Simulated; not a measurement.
# GaN: a sublattice displacement scan

This session takes GaN and sets out to map the energy as every Ga atom is pushed off its site.

The COD entry's cell or inner coordinates are ideal or old and differ from later refinements, so a difference from it is no clean test against experiment.

Method: DFT r2SCAN, scalar-relativistic, plane waves, PAW.

## 1. The system as given

The structure is hexagonal, space group P6_3mc (No. 186). Conventional cell: a = 3.180 Å, b = 3.180 Å, c = 5.166 Å, α = 90.00°, β = 90.00°, γ = 120.00°. Ga (site symmetry 3m) is surrounded by 4 N at 1.94 to 1.95 Å. N (site symmetry 3m) has 4 Ga at 1.94 to 1.95 Å as nearest neighbours.

As a file:

```
CELL_PARAMETERS angstrom
3.18000 0.00000 0.00000
-1.59000 2.75396 0.00000
0.00000 0.00000 5.16600
ATOMIC_POSITIONS crystal
Ga 0.33333 0.66667 0.00000
Ga 0.66667 0.33333 0.50000
N 0.33333 0.66667 0.37500
N 0.66667 0.33333 0.87500
```

No relaxation comes first: the listed cell is the starting point.

## 2. The reference cell

Reference values: F = -8352.7719 eV; pressure 1.08 GPa; largest force 0.142 eV/Å; gap on the mesh 2.38 eV. It was computed beforehand with the settings of the runs below.

## 3. Setting up a sublattice displacement scan

Every Ga atom is moved by x along the Cartesian unit vector (1.000, 0.000, 0.000); the cell and all other atoms stay fixed. Forces below are components along that vector, summed over the moved atoms.

## 4. Point x = -0.500 Å

Contents of input.yaml:

```yaml
crystal:
  lattice:
    - [3.1799996605, 0.0, 0.0]
    - [-1.5899998303, 2.75396049, 0.0]
    - [0.0, 0.0, 5.166]
  atoms:
    - { symbol: Ga, position: [0.1761006121, 0.6666666667, 0.0] }
    - { symbol: Ga, position: [0.5094339455, 0.3333333333, 0.5] }
    - { symbol: "N", position: [0.3333333333, 0.6666666667, 0.375] }
    - { symbol: "N", position: [0.6666666667, 0.3333333333, 0.875] }
basis:
  ecutwfc: 500
kpoints:
  mp_grid: { grid: [12, 12, 6] }
hamiltonian:
  xc: r2scan
scf:
  occupations: { method: gaussian, width: 0.05 }
output:
  forces: true
  stress: true
  eigenvalues: true
```

Started as:

```sh
> dft run input.yaml --threads 1 --pin off --max-ram 2560MiB --backend cpu --events-out ev --progress --plain --runs-dir out
```

The log of the run, shortened:

```text
Warning: RAYON_NUM_THREADS=1 ignored (pool sized by the plan → 1); use --threads N
[...]
Pseudopotentials: kind: paw
Pseudopotential: Ga, paw, valence charge 13, recommended cutoff 500 eV (meta_gga), Ga.paw
Pseudopotential: N, paw, valence charge 5, recommended cutoff 500 eV (meta_gga), N.paw
Functional definition: r2SCAN
[...]
Crystal: 4 atoms, lattice volume = 45.242 Å³
Basis set: ecut = 500 eV, 1129 PW (Γ), exchange–correlation on 96×96×160 points (64 copies of the dense FFT grid, shifted against one another)
Bands: 22, of which v1, the nominal top of the filled ones, is band 18 counted from 1 (17 counted from 0)
Symmetry: 2 space group operations
Space group: Cc (ITA 9), of the structure as read, at distance tolerance 3.6e-5 Å
k-points: 242 of 864 (time reversal used)
[...]
SCF iter   1: F=—  HF=-8348.830540 eV  |F-HF|=—  |Δ(HF+E_count)|=         —  Δρ=1.29e-2  dr2=3.31e-2  dr2_τ=2.87e-1  ethr=1.77e-3  ⟨swp⟩=5.2  Hψ=22771  notcnv=0
[...]
SCF iter   7: F=-8348.885793 eV  HF=-8348.885793 eV  |F-HF|=4.64e-8  |Δ(HF+E_count)|=   3.12e-8  Δρ=1.35e-5  dr2=8.28e-8  dr2_τ=5.32e-9  ethr=2.78e-10  ⟨swp⟩=6.0  Hψ=25589  notcnv=0
[...]
SCF converged after 7 iterations
Free energy (F): -8348.885793 eV
[...]
E sigma→0 (E₀):  -8348.885793 eV
Fermi energy:    10.892411 eV
[...]
--- Forces (eV/Å), atoms counted from 1 ---
  atom   1  Ga     9.01870635     6.59268825     4.63314013
  atom   2  Ga     9.01870635    -6.59268825     4.63314013
  atom   3  N     -9.01865754     6.82416011    -4.63310078
  atom   4  N     -9.01865754    -6.82416011    -4.63310078
[...]
--- Stress (GPa, compression-positive) ---
       49.850386       0.000000      30.871013
        0.000000      31.963540       0.000000
       30.871001       0.000000      12.544734
  P = ⅓ Tr σ = 31.4529 GPa (314.529 kbar)
--- Band table (eV; the first three rows and the last of 242) ---
  k-point 0: bands = ["-8.1598", "-7.2394", "-4.8123", "-4.7642", "-4.6750", "-4.6653", "-4.4921", "-4.4763", "-4.3954", "-4.3944", "-4.3035", "-2.7913", "2.4466", "7.7076", "8.2463", "9.6373", "9.7346", "9.8260", "11.9589", "14.1637", "18.8671", "19.8707"]
[...]
```

Wall time 29 s (1 thread of Intel Xeon Platinum 8488C (Sapphire Rapids), shared host); peak memory 0.71 GiB.

## 5. At x = 0.375 Å

input.yaml, as its differences from that of step 4:

```diff
@@ -6,4 +6,4 @@
   atoms:
-    - { symbol: Ga, position: [0.1761006121, 0.6666666667, 0.0] }
-    - { symbol: Ga, position: [0.5094339455, 0.3333333333, 0.5] }
+    - { symbol: Ga, position: [0.4512578742, 0.6666666667, 0.0] }
+    - { symbol: Ga, position: [0.7845912076, 0.3333333333, 0.5] }
     - { symbol: "N", position: [0.3333333333, 0.6666666667, 0.375] }
@@ -22 +22,5 @@
   eigenvalues: true
+  write_density: true
+  write_potential: true
+  elf: true
+  volumetric_format: npy
```

Started as:

```sh
> dft run input.yaml --threads 1 --pin off --max-ram 2560MiB --backend cpu --events-out ev --progress --plain --runs-dir out
```

The log of the run, shortened:

```text
Warning: RAYON_NUM_THREADS=1 ignored (pool sized by the plan → 1); use --threads N
[...]
[... 4 set-up lines as earlier in the session ...]
[...]
Crystal: 4 atoms, lattice volume = 45.242 Å³
Basis set: ecut = 500 eV, 1129 PW (Γ), exchange–correlation on 96×96×160 points (64 copies of the dense FFT grid, shifted against one another)
Bands: 22, of which v1, the nominal top of the filled ones, is band 18 counted from 1 (17 counted from 0)
[... 2 set-up lines as earlier in the session ...]
k-points: 242 of 864 (time reversal used)
[...]
SCF iter   1: F=—  HF=-8350.681667 eV  |F-HF|=—  |Δ(HF+E_count)|=         —  Δρ=1.28e-2  dr2=3.05e-2  dr2_τ=2.43e-1  ethr=1.77e-3  ⟨swp⟩=5.1  Hψ=22398  notcnv=0
[...]
SCF iter   7: F=-8350.741438 eV  HF=-8350.741438 eV  |F-HF|=5.76e-8  |Δ(HF+E_count)|=   7.42e-9  Δρ=1.49e-5  dr2=9.89e-8  dr2_τ=6.18e-9  ethr=2.78e-10  ⟨swp⟩=9.1  Hψ=41763  notcnv=0
[...]
SCF converged after 7 iterations
Free energy (F): -8350.741438 eV
[...]
E sigma→0 (E₀):  -8350.741438 eV
Fermi energy:    10.919068 eV
[...]
--- Forces (eV/Å), atoms counted from 1 ---
  atom   1  Ga    -5.95427154     3.44000671     2.36441368
  atom   2  Ga    -5.95427154    -3.44000671     2.36441368
  atom   3  N      5.95422483     3.58824376    -2.36438248
  atom   4  N      5.95422483    -3.58824376    -2.36438248
[...]
--- Stress (GPa, compression-positive) ---
       29.857357       0.000000     -19.552987
        0.000000      15.448512      -0.000000
      -19.552991      -0.000000       6.481586
  P = ⅓ Tr σ = 17.2625 GPa (172.625 kbar)
--- Band table (eV; the first three rows and the last of 242) ---
[... band rows left out ...]
[...]
```

It took 39 s on 1 thread of Intel Xeon Platinum 8488C (Sapphire Rapids), shared host; peak memory 0.7 GiB.

Axes a, b and c in the maps are those of this run's conventional cell (a, b, c = 3.180, 5.508, 5.166 Å).

Density in a lattice plane of the grid's cell (edges 3.18 and 5.17 Å, at 0.167 of the third edge), which holds Ga and N.

Ten even steps from ' ' (0.07 e/Å³) to '@' (40.85 e/Å³):
```
              ..==++::      
                  ..        
                            
                            
                            
                            
                            
                            
                            
                            
                            
                            
                            
                            
                            
                            
                            
                  ..        
              ..==++::      
              ::%%@@==..    
```
Columns run along the first of these edges and rows up along the second, over one cell in 14 and 20 even steps from the bottom left corner. Atoms in the plane (fractional): Ga at (0.62, 0.00), N at (0.50, 0.62).

ELF in the same plane.

Ten even steps from '0' (0.02) to '9' (0.83):
```
33221110000122
11111121001221
00012333222211
00135777654310
00258999997531
01479987899741
12489841489852
12479841489852
12358986899741
12246899998631
12224677775321
11112334332111
11111100000011
33210000000123
55431000011235
76642111122356
77653112222357
87752111111246
77642110000135
56531110010123
```
Columns run along the first of these edges and rows up along the second, over one cell in 14 and 20 even steps from the bottom left corner. Atoms in the plane (fractional): Ga at (0.62, 0.00), N at (0.50, 0.62).

Both are smooth fields of the valence electrons: close to the nuclei they are not physical.

Maxima of ELF outside the ion cores: 0.84 in the shell around N, 0.7 Å from N; 0.84 on the N–Ga line, 0.7 Å from N; 0.83 beside N, off the lines to its neighbours, 0.6 Å from N.

## 6. Point x = -0.250 Å

Contents of input.yaml:

```yaml
crystal:
  lattice:
    - [3.1799996605, 0.0, 0.0]
    - [-1.5899998303, 2.75396049, 0.0]
    - [0.0, 0.0, 5.166]
  atoms:
    - { symbol: Ga, position: [0.2547169727, 0.6666666667, 0.0] }
    - { symbol: Ga, position: [0.5880503061, 0.3333333333, 0.5] }
    - { symbol: "N", position: [0.3333333333, 0.6666666667, 0.375] }
    - { symbol: "N", position: [0.6666666667, 0.3333333333, 0.875] }
basis:
  ecutwfc: 500
kpoints:
  mp_grid: { grid: [12, 12, 6] }
hamiltonian:
  xc: r2scan
scf:
  occupations: { method: gaussian, width: 0.05 }
output:
  forces: true
  stress: true
  eigenvalues: true
```

Started as:

```sh
> dft run input.yaml --threads 1 --pin off --max-ram 2560MiB --backend cpu --events-out ev --progress --plain --runs-dir out
```

The log of the run, shortened:

```text
Warning: RAYON_NUM_THREADS=1 ignored (pool sized by the plan → 1); use --threads N
[...]
[... 4 set-up lines as earlier in the session ...]
[...]
Crystal: 4 atoms, lattice volume = 45.242 Å³
Basis set: ecut = 500 eV, 1129 PW (Γ), exchange–correlation on 96×96×160 points (64 copies of the dense FFT grid, shifted against one another)
Bands: 22, of which v1, the nominal top of the filled ones, is band 18 counted from 1 (17 counted from 0)
[... 2 set-up lines as earlier in the session ...]
k-points: 242 of 864 (time reversal used)
[...]
SCF iter   1: F=—  HF=-8351.857331 eV  |F-HF|=—  |Δ(HF+E_count)|=         —  Δρ=1.27e-2  dr2=2.86e-2  dr2_τ=2.15e-1  ethr=1.77e-3  ⟨swp⟩=5.1  Hψ=22029  notcnv=0
[...]
SCF iter   7: F=-8351.919768 eV  HF=-8351.919768 eV  |F-HF|=4.29e-8  |Δ(HF+E_count)|=   4.37e-8  Δρ=1.28e-5  dr2=7.39e-8  dr2_τ=4.12e-9  ethr=2.78e-10  ⟨swp⟩=6.0  Hψ=25128  notcnv=0
[...]
SCF converged after 7 iterations
Free energy (F): -8351.919768 eV
[...]
E sigma→0 (E₀):  -8351.919768 eV
Fermi energy:    10.895386 eV
[...]
--- Forces (eV/Å), atoms counted from 1 ---
  atom   1  Ga     3.57049726     1.44831812     0.91811056
  atom   2  Ga     3.57049726    -1.44831812     0.91811056
  atom   3  N     -3.57046574     1.52045521    -0.91809205
  atom   4  N     -3.57046574    -1.52045521    -0.91809205
[...]
--- Stress (GPa, compression-positive) ---
       13.986253       0.000000      11.299537
        0.000000       6.228734       0.000000
       11.299541       0.000000       3.708687
  P = ⅓ Tr σ = 7.9746 GPa (79.746 kbar)
--- Band table (eV; the first three rows and the last of 242) ---
[... band rows left out ...]
[...]
```

It took 33 s on 1 thread of Intel Xeon Platinum 8488C (Sapphire Rapids), shared host; peak memory 0.71 GiB.

## 7. x = 0.125 Å

input.yaml, as its differences from that of step 6:

```diff
@@ -6,4 +6,4 @@
   atoms:
-    - { symbol: Ga, position: [0.2547169727, 0.6666666667, 0.0] }
-    - { symbol: Ga, position: [0.5880503061, 0.3333333333, 0.5] }
+    - { symbol: Ga, position: [0.3726415136, 0.6666666667, 0.0] }
+    - { symbol: Ga, position: [0.705974847, 0.3333333333, 0.5] }
     - { symbol: "N", position: [0.3333333333, 0.6666666667, 0.375] }
```

Started as:

```sh
> dft run input.yaml --threads 1 --pin off --max-ram 2560MiB --backend cpu --events-out ev --progress --plain --runs-dir out
```

The log of the run, shortened:

```text
[...]
SCF converged after 8 iterations
Free energy (F): -8352.566471 eV
[...]
E sigma→0 (E₀):  -8352.566471 eV
Fermi energy:    10.831653 eV
[...]
--- Forces (eV/Å), atoms counted from 1 ---
  atom   1  Ga    -1.66377086     0.35039687     0.11538520
  atom   2  Ga    -1.66377086    -0.35039687     0.11538520
  atom   3  N      1.66376090     0.36941640    -0.11537256
  atom   4  N      1.66376090    -0.36941640    -0.11537256
[...]
--- Stress (GPa, compression-positive) ---
        3.863262       0.000000      -5.129221
        0.000000       1.725182      -0.000000
       -5.129211      -0.000000       2.673898
  P = ⅓ Tr σ = 2.7541 GPa (27.541 kbar)
--- Band table (eV; the first three rows and the last of 242) ---
  k-point 0: bands = ["-7.3412", "-6.3364", "-4.3684", "-4.3434", "-4.3040", "-4.2735", "-4.2572", "-4.0606", "-4.0568", "-3.9600", "-3.9562", "-2.7751", "2.3215", "8.4025", "8.4308", "9.4409", "9.6222", "9.7047", "11.9587", "14.4082", "19.5466", "20.1097"]
[...]
```

It took 34 s on 1 thread of Intel Xeon Platinum 8488C (Sapphire Rapids), shared host; peak memory 0.71 GiB.

## 8. Point x = 0.438 Å

input.yaml, as its differences from that of step 7:

```diff
@@ -6,4 +6,4 @@
   atoms:
-    - { symbol: Ga, position: [0.3726415136, 0.6666666667, 0.0] }
-    - { symbol: Ga, position: [0.705974847, 0.3333333333, 0.5] }
+    - { symbol: Ga, position: [0.4709119644, 0.6666666667, 0.0] }
+    - { symbol: Ga, position: [0.8042452977, 0.3333333333, 0.5] }
     - { symbol: "N", position: [0.3333333333, 0.6666666667, 0.375] }
```

Started as:

```sh
> dft run input.yaml --threads 1 --pin off --max-ram 2560MiB --backend cpu --events-out ev --progress --plain --runs-dir out
```

The log of the run, shortened:

```text
[...]
SCF converged after 7 iterations
Free energy (F): -8349.909289 eV
[...]
E sigma→0 (E₀):  -8349.909289 eV
Fermi energy:    10.911956 eV
[...]
--- Forces (eV/Å), atoms counted from 1 ---
  atom   1  Ga    -7.39081243     4.84904613     3.38112341
  atom   2  Ga    -7.39081243    -4.84904613     3.38112341
  atom   3  N      7.39076767     5.03907225    -3.38109053
  atom   4  N      7.39076767    -5.03907225    -3.38109053
[...]
--- Stress (GPa, compression-positive) ---
       39.473172       0.000000     -24.773550
        0.000000      22.593183      -0.000000
      -24.773537      -0.000000       8.982058
  P = ⅓ Tr σ = 23.6828 GPa (236.828 kbar)
--- Band table (eV; the first three rows and the last of 242) ---
  k-point 0: bands = ["-7.9525", "-6.9953", "-4.7059", "-4.6594", "-4.5762", "-4.5685", "-4.3858", "-4.3856", "-4.2976", "-4.2925", "-4.2823", "-2.7778", "2.4140", "7.8147", "8.2358", "9.5823", "9.7618", "9.8606", "11.9633", "14.2088", "19.0134", "19.9328"]
[...]
```

Run time: 30 s. Hardware: 1 thread of Intel Xeon Platinum 8488C (Sapphire Rapids), shared host; peak memory 0.71 GiB.

## 9. At x = 0.312 Å

input.yaml, as its differences from that of step 8:

```diff
@@ -6,4 +6,4 @@
   atoms:
-    - { symbol: Ga, position: [0.4709119644, 0.6666666667, 0.0] }
-    - { symbol: Ga, position: [0.8042452977, 0.3333333333, 0.5] }
+    - { symbol: Ga, position: [0.4316037841, 0.6666666667, 0.0] }
+    - { symbol: Ga, position: [0.7649371174, 0.3333333333, 0.5] }
     - { symbol: "N", position: [0.3333333333, 0.6666666667, 0.375] }
```

Started as:

```sh
> dft run input.yaml --threads 1 --pin off --max-ram 2560MiB --backend cpu --events-out ev --progress --plain --runs-dir out
```

The log of the run, shortened:

```text
[...]
SCF converged after 8 iterations
Free energy (F): -8351.404959 eV
[...]
E sigma→0 (E₀):  -8351.404959 eV
Fermi energy:    10.913169 eV
[...]
--- Forces (eV/Å), atoms counted from 1 ---
  atom   1  Ga    -4.68889003     2.31888537     1.55174563
  atom   2  Ga    -4.68889003    -2.31888537     1.55174563
  atom   3  N      4.68887103     2.42713648    -1.55172980
  atom   4  N      4.68887103    -2.42713648    -1.55172980
[...]
--- Stress (GPa, compression-positive) ---
       21.286184       0.000000     -15.101461
        0.000000      10.111639      -0.000000
      -15.101467      -0.000000       4.794268
  P = ⅓ Tr σ = 12.0640 GPa (120.640 kbar)
--- Band table (eV; the first three rows and the last of 242) ---
  k-point 0: bands = ["-7.6230", "-6.6245", "-4.5249", "-4.5067", "-4.4182", "-4.4148", "-4.2819", "-4.2188", "-4.2101", "-4.1253", "-4.1095", "-2.7664", "2.3630", "8.0665", "8.2799", "9.4790", "9.7476", "9.8638", "11.9625", "14.2998", "19.2875", "20.0253"]
[...]
```

Run time: 35 s. Hardware: 1 thread of Intel Xeon Platinum 8488C (Sapphire Rapids), shared host; peak memory 0.72 GiB.

## 10. x = 0.188 Å

input.yaml, as its differences from that of step 9:

```diff
@@ -6,4 +6,4 @@
   atoms:
-    - { symbol: Ga, position: [0.4316037841, 0.6666666667, 0.0] }
-    - { symbol: Ga, position: [0.7649371174, 0.3333333333, 0.5] }
+    - { symbol: Ga, position: [0.3922956038, 0.6666666667, 0.0] }
+    - { symbol: Ga, position: [0.7256289371, 0.3333333333, 0.5] }
     - { symbol: "N", position: [0.3333333333, 0.6666666667, 0.375] }
```

Started as:

```sh
> dft run input.yaml --threads 1 --pin off --max-ram 2560MiB --backend cpu --events-out ev --progress --plain --runs-dir out
```

The log of the run, shortened:

```text
Warning: RAYON_NUM_THREADS=1 ignored (pool sized by the plan → 1); use --threads N
[...]
[... 4 set-up lines as earlier in the session ...]
[...]
Crystal: 4 atoms, lattice volume = 45.242 Å³
Basis set: ecut = 500 eV, 1129 PW (Γ), exchange–correlation on 96×96×160 points (64 copies of the dense FFT grid, shifted against one another)
Bands: 22, of which v1, the nominal top of the filled ones, is band 18 counted from 1 (17 counted from 0)
[... 2 set-up lines as earlier in the session ...]
k-points: 242 of 864 (time reversal used)
[...]
SCF iter   1: F=—  HF=-8352.239384 eV  |F-HF|=—  |Δ(HF+E_count)|=         —  Δρ=1.26e-2  dr2=2.78e-2  dr2_τ=2.06e-1  ethr=1.77e-3  ⟨swp⟩=5.0  Hψ=21695  notcnv=0
[...]
SCF iter   7: F=-8352.302548 eV  HF=-8352.302548 eV  |F-HF|=5.86e-8  |Δ(HF+E_count)|=   2.75e-8  Δρ=1.47e-5  dr2=9.79e-8  dr2_τ=5.66e-9  ethr=2.78e-10  ⟨swp⟩=6.0  Hψ=25268  notcnv=0
[...]
SCF converged after 7 iterations
Free energy (F): -8352.302548 eV
[...]
E sigma→0 (E₀):  -8352.302548 eV
Fermi energy:    10.867271 eV
[...]
--- Forces (eV/Å), atoms counted from 1 ---
  atom   1  Ga    -2.57176323     0.79928810     0.44409885
  atom   2  Ga    -2.57176323    -0.79928810     0.44409885
  atom   3  N      2.57173534     0.84114584    -0.44408178
  atom   4  N      2.57173534    -0.84114584    -0.44408178
[...]
--- Stress (GPa, compression-positive) ---
        8.134018       0.000000      -8.018892
        0.000000       3.508334      -0.000000
       -8.018892      -0.000000       3.047793
  P = ⅓ Tr σ = 4.8967 GPa (48.967 kbar)
--- Band table (eV; the first three rows and the last of 242) ---
[... band rows left out ...]
[...]
```

It took 31 s on 1 thread of Intel Xeon Platinum 8488C (Sapphire Rapids), shared host; peak memory 0.71 GiB.

## 11. x = 0.062 Å

input.yaml, as its differences from that of step 10:

```diff
@@ -6,4 +6,4 @@
   atoms:
-    - { symbol: Ga, position: [0.3922956038, 0.6666666667, 0.0] }
-    - { symbol: Ga, position: [0.7256289371, 0.3333333333, 0.5] }
+    - { symbol: Ga, position: [0.3529874235, 0.6666666667, 0.0] }
+    - { symbol: Ga, position: [0.6863207568, 0.3333333333, 0.5] }
     - { symbol: "N", position: [0.3333333333, 0.6666666667, 0.375] }
```

Started as:

```sh
> dft run input.yaml --threads 1 --pin off --max-ram 2560MiB --backend cpu --events-out ev --progress --plain --runs-dir out
```

The log of the run, shortened:

```text
[...]
SCF converged after 8 iterations
Free energy (F): -8352.721019 eV
[...]
E sigma→0 (E₀):  -8352.721019 eV
Fermi energy:    10.793309 eV
[...]
--- Forces (eV/Å), atoms counted from 1 ---
  atom   1  Ga    -0.81665599     0.08687725    -0.07793651
  atom   2  Ga    -0.81665599    -0.08687725    -0.07793651
  atom   3  N      0.81665036     0.09169438     0.07794896
  atom   4  N      0.81665036    -0.09169438     0.07794896
[...]
--- Stress (GPa, compression-positive) ---
        1.266565       0.000000      -2.499833
        0.000000       0.719840      -0.000000
       -2.499839      -0.000000       2.489644
  P = ⅓ Tr σ = 1.4920 GPa (14.920 kbar)
--- Band table (eV; the first three rows and the last of 242) ---
  k-point 0: bands = ["-7.3019", "-6.2992", "-4.3427", "-4.3174", "-4.3048", "-4.2480", "-4.2440", "-4.0361", "-4.0350", "-3.9354", "-3.9344", "-2.7786", "2.3160", "8.4619", "8.4684", "9.4774", "9.5880", "9.6283", "11.9583", "14.4266", "19.5749", "20.1593"]
[...]
```

Wall time 33 s (1 thread of Intel Xeon Platinum 8488C (Sapphire Rapids), shared host); peak memory 0.71 GiB.

## 12. The scan collected

The scan, with free energies counted from the undisturbed cell:

```
 x (Å)  ΔE (meV/cell)  force on the moved atoms (eV/Å)  pressure (GPa)  gap on the mesh (eV)
-0.500         3886.1                           18.037            31.5                  2.13
-0.250          852.1                            7.141             8.0                  2.13
 0.000            0.0                            0.000             1.1                  2.38
 0.062           50.9                           -1.633             1.5                  2.33
 0.125          205.4                           -3.328             2.8                  2.25
 0.188          469.4                           -5.144             4.9                  2.18
 0.312         1366.9                           -9.378            12.1                  2.10
 0.375         2030.5                          -11.909            17.3                  2.09
 0.438         2862.6                          -14.782            23.7                  2.10
```

Not run, since symmetry makes them alike: 0.500 repeats -0.500, -0.375 repeats 0.375, 0.250 repeats -0.250, -0.125 repeats 0.125. Energy, pressure and gap are the same there.

## 13. What came out

| quantity | value |
| --- | --- |
| force constant along x, from the points at -0.250, 0 and 0.062 Å | 26.62 eV/Å² for the 2 moved atoms together |

Near the site the force constant is 26.62 eV/Å² for the 2 atoms together, 13.31 on average. The step of 0.25 Å is wide, so anharmonic terms mix in. No sampled point lies below the undisturbed cell. The gap on the mesh stays between 2.09 and 2.38 eV.
